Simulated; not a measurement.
The cell is HgBr2 (started from an entry of an open crystallographic database); cell and atoms were relaxed with r2SCAN+rVV10. Space group Cmc2_1 (No. 36), orthorhombic; a = 4.409 Å, b = 6.858 Å, c = 12.515 Å in the conventional setting, 31.54 Å³ an atom. Hg is surrounded by 2 Br at 2.50 Å; Br is surrounded by 1 Hg at 2.50 Å.

```cif
data_structure
_symmetry_space_group_name_H-M 'Cmc2_1'
_symmetry_Int_Tables_number 36
_cell_length_a 4.4090
_cell_length_b 6.8585
_cell_length_c 12.5152
_cell_angle_alpha 90.000
_cell_angle_beta 90.000
_cell_angle_gamma 90.000
_cell_volume 378.45
loop_
_atom_site_label
_atom_site_type_symbol
_atom_site_symmetry_multiplicity
_atom_site_Wyckoff_symbol
_atom_site_fract_x
_atom_site_fract_y
_atom_site_fract_z
_atom_site_occupancy
Hg1 Hg 4 a 0.50000 0.33807 0.50400 1
Br1 Br 4 a 0.50000 0.61188 0.63562 1
Br2 Br 4 a 0.50000 0.93592 0.87238 1
```

The questions ask for values computed with an electronic-structure code on this geometry. The values are computed, non-magnetic, and not measurements.

Given (8×8×2 mesh): PBE gives an indirect gap of 2.20 eV, from Γ–Y (0.70 of the way from Γ) to Γ; the least direct gap is 2.26 eV at Γ.

Question: How does the gap change from PBE to PBE+SOC (8×8×2)?

Answer: The PBE+SOC gap is indirect, 2.15 eV (Γ–Y (0.68 of the way from Γ) to Γ), below the direct gap of 2.18 eV at Γ. The gap differs by -0.05 eV from PBE's.

Question: Estimate the gap with HSE06 on 4×4×2.

Answer: With HSE06 the valence top lies at Γ–Y (0.68 of the way from Γ) and the conduction bottom at Γ, 3.31 eV higher; the smallest vertical gap, at Γ, is 3.33 eV. The gap differs by +1.11 eV from PBE's.

Question: How does the gap change from PBE to PBE0 (4×4×2)?

Answer: The PBE0 gap is indirect, 4.01 eV (Z to Γ), below the direct gap of 4.03 eV at Γ. Least and direct gap differ so little that the kind isn't settled. The gap differs by +1.81 eV from PBE's.

Question: What does Hartree-Fock give for the gap (4×4×2 mesh)?

Answer: Hartree-Fock gives a direct gap of 9.93 eV at Γ. The gap differs by +7.73 eV from PBE's.

Question: Order these levels by the gap that they give, smallest first.
A. PBE
B. r2SCAN
C. HSE06
D. DDH-PBE0
E. PBE0
F. LDA
G. Hartree-Fock

Answer: F (1.98 eV), A (2.20 eV), B (2.62 eV), C (3.31 eV), D (3.83 eV), E (4.01 eV), G (9.93 eV).

Question: How strongly does the crystal screen a field with clamped ions (r2SCAN)?

Answer: ε∞: 3.75, 4.65 and 3.91 along x, y and z. Born charges, averaged over directions: Hg +2.07, Br -1.05 to -1.01 e.

Only the levels marked +SOC include spin-orbit coupling.

Where an edge lies off the special points, it is a point of the mesh or the k point where a search put PBE's edge or least direct gap, reused for the other functionals, whose own edges may lie a little apart; PBE's own value is read along its path and can be a few hundredths of an eV high.

The meshes of the hybrids are coarse, so their gaps aren't converged to the digits shown.

Run times: 12 timed runs behind this (inputs of 6 atoms) took 12 s to 3.5 min of wall time each (median 50 s), on 2 threads of AMD EPYC 7R13 (Zen 3), plus one NVIDIA H100 GPU for 5 of the runs. For example: LDA single point, 12 s on 2 threads; PBE band structure, 20 s on 2 threads; r2SCAN single point, 23 s on 2 threads; PBE0 single point, 40 s on one NVIDIA H100 GPU, with 2 threads; HSE06 single point, 57 s on one NVIDIA H100 GPU, with 2 threads; r2SCAN+rVV10 relaxation, 2.5 min on 2 threads. Launch command of the longest: `dft run input.yaml --threads 2 --pin off --max-ram 18432MiB --backend cpu --events-out ev --progress --plain --runs-dir out`. This isn't a like-for-like benchmark. The hosts were shared with other jobs. The program was a development build.
